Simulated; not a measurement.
How stiff is this cell of SiO2?

Cell: a measured structure from the Crystallography Open Database (COD), ions relaxed with PBE at fixed cell.

```
Si O
1.0
     4.91636    0.00000    0.00000
    -2.45818    4.25769    0.00000
     0.00000    0.00000    5.40840
Si O
3 6
Direct
  0.46590 0.00000 0.66667
  0.00000 0.46590 0.33333
  0.53410 0.53410 0.00000
  0.41020 0.27424 0.77940
  0.72576 0.13595 0.44607
  0.86405 0.58980 0.11273
  0.27424 0.41020 0.22060
  0.13595 0.72576 0.55393
  0.58980 0.86405 0.88727
```

Atom numbers follow the list; atoms alike are taken as one site, whose name carries the number of the first.

Level of theory: DFT, PBE, plane waves and PAW, scalar-relativistic, 420 eV cutoff, Γ-centred 7×7×6 k-points, Fermi–Dirac smearing 0.02 eV.

The cell is stretched along z (the third Cartesian axis of the run's cell), x and y held, and the ions relax again each time. Tension counts as positive.

```
strain along z (%)  stress along z (GPa)  stress along x (GPa)  gap on the k-mesh (eV)
                -3                  -6.1                  -3.0                    5.91
                -2                     ?                     ?                       ?
                -1                  -3.6                  -2.5                    5.87
                 0                  -2.5                  -2.2                    5.85
                +1                  -1.4                  -2.0                    5.83
                +2                  -0.3                  -1.8                    5.80
                +3                   0.8                  -1.7                    5.76
```

(1) Estimate the row at -2 % from the others.

Answers

(1) stress along z (GPa): -4.8; stress along x (GPa): -2.7; gap on the k-mesh (eV): 5.89. Worked: parabolas through the other 6 rows give -4.8 and -2.7 GPa at -2 %. Their slopes at zero strain are 114 GPa (the stiffness along z) and 22 GPa (the coupling of z to x). They hold at this cell, where the calculated pressure is 2.3 GPa. The gap closes by 24 meV per per cent of stretch between the rows next to zero strain; the parabola gives 5.90 eV for the withheld row.

PBE gaps are too small, by a third to a half in many semiconductors; their changes with strain are better.

All values belong to this cell and structure model.

Run times: 7 timed runs behind this (inputs of 9 atoms) needed 14 to 18 s of wall time each (median 16 s), on 4 threads of Intel Xeon Platinum 8259CL (Skylake/Cascade Lake). Launch command: `dft run input.yaml --threads 4 --pin off --max-ram 8192MiB --backend cpu --events-out ev --progress --plain --runs-dir out`. The hosts were shared, and the program was a development build.
